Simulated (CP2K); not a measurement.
# HfS (P-6m2) in CP2K: reference runs

Reference runs on HfS: the cell as given and a disturbed copy.

Everything below comes from runs of CP2K 2026.2. Logs are shortened: lines on timing, memory, paths and dates and some standing lists are left out, and cuts for length are marked.

## 1. The crystal as given

The structure is hexagonal, space group P-6m2 (No. 187). Conventional cell: a = 3.385 Å, b = 3.385 Å, c = 3.429 Å, α = 90.00°, β = 90.00°, γ = 120.00°. Hf (site symmetry -6m2) is surrounded by 6 S at 2.60 Å. S (site symmetry -6m2) has 6 Hf at 2.60 Å as nearest neighbours.

The cell comes from a database or a generator and needn't be the stable form of this composition.

## 2. Single point, PBE

File hfs_scf.inp:

```
&GLOBAL
  PROJECT hfs_scf
  RUN_TYPE ENERGY_FORCE
  PRINT_LEVEL LOW
&END GLOBAL
&FORCE_EVAL
  METHOD QS
  STRESS_TENSOR ANALYTICAL
  &DFT
    BASIS_SET_FILE_NAME BASIS_MOLOPT_UZH
    POTENTIAL_FILE_NAME POTENTIAL_UZH
    &MGRID
      CUTOFF 450
      REL_CUTOFF 60
      NGRIDS 4
    &END MGRID
    &QS
      METHOD GPW
      EPS_DEFAULT 1.0E-10
    &END QS
    &KPOINTS
      SCHEME MONKHORST-PACK 9 9 8
      GAMMA_CENTERED T
      SYMMETRY T
      SYMMETRY_BACKEND SPGLIB
    &END KPOINTS
    &SCF
      SCF_GUESS ATOMIC
      EPS_SCF 1.0E-6
      MAX_SCF 100
      ADDED_MOS 13
      CHOLESKY OFF
      EPS_EIGVAL 1.0E-7
      &DIAGONALIZATION ON
        ALGORITHM STANDARD
      &END DIAGONALIZATION
      &MIXING ON
        METHOD BROYDEN_MIXING
        ALPHA 0.4
        BETA 1.5
        NBUFFER 8
      &END MIXING
      &SMEAR ON
        METHOD FERMI_DIRAC
        ELECTRONIC_TEMPERATURE 580.23
      &END SMEAR
    &END SCF
    &XC
      &XC_FUNCTIONAL PBE
      &END XC_FUNCTIONAL
    &END XC
    &PRINT
      &KPOINTS ON
      &END KPOINTS
      &MULLIKEN ON
      &END MULLIKEN
      &MO ON
        ENERGIES T
        OCCUPATION_NUMBERS T
        &EACH
          QS_SCF 0
        &END EACH
        ADD_LAST NUMERIC
      &END MO
      &LOWDIN ON
      &END LOWDIN
      &HIRSHFELD ON
        SHAPE_FUNCTION DENSITY
      &END HIRSHFELD
    &END PRINT
  &END DFT
  &SUBSYS
    &CELL
      A 3.3851959966 0.0000000000 0.0000000000
      B -1.6925979983 2.9316657298 0.0000000000
      C 0.0000000000 0.0000000000 3.4292359600
      PERIODIC XYZ
    &END CELL
    &COORD
      SCALED
      Hf  0.0000000000 0.0000000000 0.0000000000
      S   0.6666666667 0.3333333333 0.5000000000
    &END COORD
    &KIND Hf
      BASIS_SET TZVP-MOLOPT-PBE-GTH-q12
      POTENTIAL GTH-PBE-q12
    &END KIND
    &KIND S
      BASIS_SET TZVP-MOLOPT-PBE-GTH-q6
      POTENTIAL GTH-PBE-q6
    &END KIND
    &PRINT
      &ATOMIC_COORDINATES ON
      &END ATOMIC_COORDINATES
      &CELL ON
      &END CELL
      &SYMMETRY ON
      &END SYMMETRY
    &END PRINT
  &END SUBSYS
  &PRINT
    &FORCES ON
    &END FORCES
    &STRESS_TENSOR ON
    &END STRESS_TENSOR
  &END PRINT
&END FORCE_EVAL
```

Potentials or basis: POTENTIAL_UZH Hf GTH-PBE-q12, S GTH-PBE-q6; TZVP-MOLOPT-PBE-GTH basis.

Started as:

```sh
$ OMP_NUM_THREADS=1 cp2k.psmp -i hfs_scf.inp -o hfs_scf.out
```

hfs_scf.out:

```text

 CP2K| version string:                                       CP2K version 2026.2
 CP2K| Input file name                                               hfs_scf.inp

 GLOBAL| Force Environment number                                              1
 GLOBAL| Basis set file name                                    BASIS_MOLOPT_UZH
 GLOBAL| Potential file name                                       POTENTIAL_UZH
 GLOBAL| MM Potential file name                                     MM_POTENTIAL
 GLOBAL| Coordinate file name                                      __STD_INPUT__
 GLOBAL| Method name                                                        CP2K
 GLOBAL| Project name                                                    hfs_scf
 GLOBAL| Run type                                                   ENERGY_FORCE
 GLOBAL| FFT library                                                       FFTW3
[... 8 lines left out ...]
 GLOBAL| CPU model name                                                  UNKNOWN

 CELL| Volume [angstrom^3]:                                            34.032640
 CELL| Vector a [angstrom]:       3.385     0.000     0.000   |a| =     3.385196
 CELL| Vector b [angstrom]:      -1.693     2.932     0.000   |b| =     3.385196
 CELL| Vector c [angstrom]:       0.000     0.000     3.429   |c| =     3.429236
 CELL| Angle (b,c), alpha [degree]:                                    90.000000
 CELL| Angle (a,c), beta  [degree]:                                    90.000000
 CELL| Angle (a,b), gamma [degree]:                                   120.000000
 CELL| Numerically orthorhombic:                                              NO
 CELL| Periodicity                                                           XYZ

 CELL_REF| Volume [angstrom^3]:                                        34.032640
 CELL_REF| Vector a [angstrom     3.385     0.000     0.000   |a| =     3.385196
 CELL_REF| Vector b [angstrom    -1.693     2.932     0.000   |b| =     3.385196
 CELL_REF| Vector c [angstrom     0.000     0.000     3.429   |c| =     3.429236
 CELL_REF| Angle (b,c), alpha [degree]:                                90.000000
 CELL_REF| Angle (a,c), beta  [degree]:                                90.000000
 CELL_REF| Angle (a,b), gamma [degree]:                               120.000000
 CELL_REF| Numerically orthorhombic:                                          NO
 CELL_REF| Periodicity                                                       XYZ
[... 10 lines left out ...]

  Total number of            - Atomic kinds:                                   2
                             - Atoms:                                          2
                             - Shell sets:                                     2
                             - Shells:                                        18
                             - Primitive Cartesian functions:                  9
                             - Cartesian basis functions:                     59
                             - Spherical basis functions:                     52

  Maximum angular momentum of- Orbital basis functions:                        3
                             - Local part of the GTH pseudopotential:          2
                             - Non-local part of the GTH pseudopotential:      4

 MODULE QUICKSTEP: ATOMIC COORDINATES IN ANGSTROM

   Atom Kind Element         X             Y             Z       Z(eff)     Mass
      1    1 Hf   72      0.000000      0.000000      0.000000  12.0000 178.4900
      2    2 S    16      1.692598      0.977222      1.714618   6.0000  32.0650

 Crystal Symmetry Information
       International Symbol:                                               P-6m2
       Point Group Symbol:                                                  -6m2
       Schoenflies Symbol:                                                 D3h^1
       Number of Symmetry Operations:                                         12

 SCF PARAMETERS         Density guess:                                    ATOMIC
[... 9 lines left out ...]
                        --------------------------------------------------------
                        level_shift [a.u.]:                             0.000000
                        added MOs                                        13    0
                        --------------------------------------------------------
                        Mixing method:                            BROYDEN_MIXING
                                                charge density mixing in g-space
                        --------------------------------------------------------
                        Smear method:                                FERMI_DIRAC
                        Electronic temperature [K]:                        580.2
                        Electronic temperature [a.u.]:                  1.84E-03
                        Accuracy threshold:                             1.00E-10
[... 61 lines left out ...]
 Number of electrons:                                                         18
 Number of occupied orbitals:                                                  9
 Number of molecular orbitals:                                                22

 Number of orbital functions:                                                 52
 Number of independent orbital functions:                                     52

 SCF WAVEFUNCTION OPTIMIZATION

  Step     Update method      Time    Convergence         Total energy    Change
  ------------------------------------------------------------------------------
     1 NoMix/Diag. 0.40E+00    4.2     1.77447537       -60.0908602132 -6.01E+01
     2 Broy./Diag. 0.40E+00    3.1     0.02297683       -59.8073790076  2.83E-01
     3 Broy./Diag. 0.40E+00    3.1     0.05053696       -59.7073607433  1.00E-01
     4 Broy./Diag. 0.40E+00    3.1     0.00952426       -59.6536621247  5.37E-02
     5 Broy./Diag. 0.40E+00    3.1     0.00480111       -59.6213197609  3.23E-02
     6 Broy./Diag. 0.40E+00    3.1     0.00247375       -59.6151827203  6.14E-03
     7 Broy./Diag. 0.40E+00    3.1     0.00034155       -59.6149588539  2.24E-04
     8 Broy./Diag. 0.40E+00    3.1     0.00015105       -59.6159866329 -1.03E-03
     9 Broy./Diag. 0.40E+00    3.1     0.00004229       -59.6163827761 -3.96E-04
    10 Broy./Diag. 0.40E+00    3.1     0.00004029       -59.6164431084 -6.03E-05
    11 Broy./Diag. 0.40E+00    3.2     0.00001193       -59.6164647561 -2.16E-05
    12 Broy./Diag. 0.40E+00    3.1     0.00000278       -59.6164629085  1.85E-06
    13 Broy./Diag. 0.40E+00    3.1     0.00000225       -59.6164628784  3.01E-08
    14 Broy./Diag. 0.40E+00    3.2     0.00000008       -59.6164624368  4.42E-07

  *** SCF run converged in    14 steps ***

  Electronic density on regular grids:        -18.0000000009       -0.0000000009
  Core density on regular grids:               17.9999999978       -0.0000000022
  Total charge density on r-space grids:       -0.0000000031
  Total charge density g-space grids:          -0.0000000031

  Overlap energy of the core charge distribution:               0.00000000020992
  Self energy of the core charge distribution:                -96.57637606437203
  Core Hamiltonian energy:                                     20.83186420261047
  Hartree energy:                                              24.57272071773917
  Exchange-correlation energy:                                 -8.44463348087918
  Electronic entropic energy:                                  -0.00003781205901
  Fermi energy:                                                 0.42992038422533

  Total energy:                                               -59.61646243675118
  Total energy (extrapolated to T->0):                        -59.61644353072167

 MO| EIGENVALUES AND OCCUPATION NUMBERS FOR K POINT 1
 MO|
 MO|  Index      Eigenvalue [a.u.]        Eigenvalue [eV]             Occupation
 MO|      1              -1.842776             -50.144474               2.000000
 MO|      2              -0.731964             -19.917757               2.000000
 MO|      3              -0.728771             -19.830878               2.000000
 MO|      4              -0.720266             -19.599445               2.000000
 MO|      5              -0.107051              -2.913001               2.000000
 MO|      6               0.161345               4.390408               2.000000
[... 350 lines left out ...]
 MO|     21               1.125787              30.634210               0.000000
 MO|     22               1.195190              32.522766               0.000000
 MO| Sum:                                                              18.000000
 MO| E(Fermi):            0.429920 a.u.         11.698729 eV
 MO| Band gap:            0.149408 a.u.          4.065601 eV

 MO| EIGENVALUES AND OCCUPATION NUMBERS FOR K POINT 14
 MO|
 MO|  Index      Eigenvalue [a.u.]        Eigenvalue [eV]             Occupation
 MO|      1              -1.843031             -50.151433               2.000000
 MO|      2              -0.730530             -19.878740               2.000000
 MO|      3              -0.724750             -19.721438               2.000000
 MO|      4              -0.720060             -19.593825               2.000000
 MO|      5              -0.113031              -3.075732               2.000000
 MO|      6               0.131758               3.585325               2.000000
[... 14 lines left out ...]
 MO|     21               1.070194              29.121446               0.000000
 MO|     22               1.183000              32.191074               0.000000
 MO| Sum:                                                              18.000000
 MO| E(Fermi):            0.429920 a.u.         11.698729 eV
 MO| Band gap:            0.150062 a.u.          4.083396 eV

 [... the levels of further k-points ...]

 !-----------------------------------------------------------------------------!
                     Mulliken Population Analysis

 #  Atom  Element  Kind  Atomic population                           Net charge
       1     Hf       1         11.421216                              0.578784
       2     S        2          6.578784                             -0.578784
 # Total charge                             18.000000                 -0.000000

 !-----------------------------------------------------------------------------!

 !-----------------------------------------------------------------------------!
                           Hirshfeld Charges

  #Atom  Element  Kind  Ref Charge     Population                    Net charge
      1       Hf     1      12.000         11.880                         0.120
      2       S      2       6.000          6.120                        -0.120

  Total Charge                                                            0.000
 !-----------------------------------------------------------------------------!

 LOWDIN POPULATION ANALYSIS

 #  Atom  Element  Kind  Atomic population                           Net charge
       1     Hf       1         13.008719                             -1.008719
       2     S        2          4.991281                              1.008719
 # Total charge                             18.000000                 -0.000000

 ENERGY| Total FORCE_EVAL ( QS ) energy [hartree]            -59.616463252681960

 FORCES| Atomic forces [hartree/bohr]
 FORCES|   Atom     x               y               z               |f|
 FORCES|      1  3.14327937E-09  1.52378039E-08 -9.67702035E-14   1.55586270E-08
 FORCES|      2  2.74568716E-10 -1.61172853E-08  2.24782065E-15   1.61196239E-08
 FORCES| Sum     3.41784809E-09 -8.79481370E-10 -9.45223828E-14
 FORCES| Total atomic force                                       3.52918872E-09

 STRESS| Analytical stress tensor [bar]
 STRESS|                        x                   y                   z
 STRESS|      x        1.26757191508E+04  -8.03810875869E-04  -2.20560052358E-08
 STRESS|      y       -8.03810875869E-04   1.26758837443E+04   3.95308383604E-08
 STRESS|      z       -2.20560052358E-08   3.95308383604E-08   1.57948253079E+04
 STRESS| 1/3 Trace                                             1.37154760677E+04
 STRESS| Determinant                                           2.53784844031E+12

 STRESS| Eigenvectors and eigenvalues of the analytical stress tensor [bar]
 STRESS|                        1                   2                   3
 STRESS| Eigenvalues   1.26757191469E+04   1.26758837482E+04   1.57948253079E+04
 STRESS|      x           0.999988075945     -0.004883438120     -0.000000000007
 STRESS|      y           0.004883438120      0.999988075945      0.000000000013
 STRESS|      z           0.000000000007     -0.000000000013      1.000000000000
```

It took 53 s on 1 thread of Arm Neoverse V1, shared host; peak memory 0.29 GiB.

What came out:

* Free energy: -1622.2465 eV
* Pressure: 1.4 GPa
* Band gap on the k mesh: none (metal or under the smearing width)
* Mulliken charges: Hf +0.58; S -0.58 e
* Hirshfeld charges: Hf +0.12; S -0.12 e

Stress tensor (GPa, compression positive):
```
1.27 0.00 0.00
0.00 1.27 0.00
0.00 0.00 1.58
```

Levels at points of the mesh, in eV from the Fermi level:
```tsv
k point	band 6	band 7	band 8	band 9	band 10	band 11	band 12	band 13
(0.00, 0.00, 0.00)	-4.10	-4.10	-3.98	-3.18	1.50	2.59	2.59	2.95
(0.00, 0.00, 0.50)	-8.93	-3.70	-3.70	-0.03	-0.03	2.02	2.02	2.16
```

Caveat: Mulliken charges move with the basis; the basis of atomic orbitals isn't converged, which shifts pressures, moduli and gaps.

(Continued in part 2 of 2.)
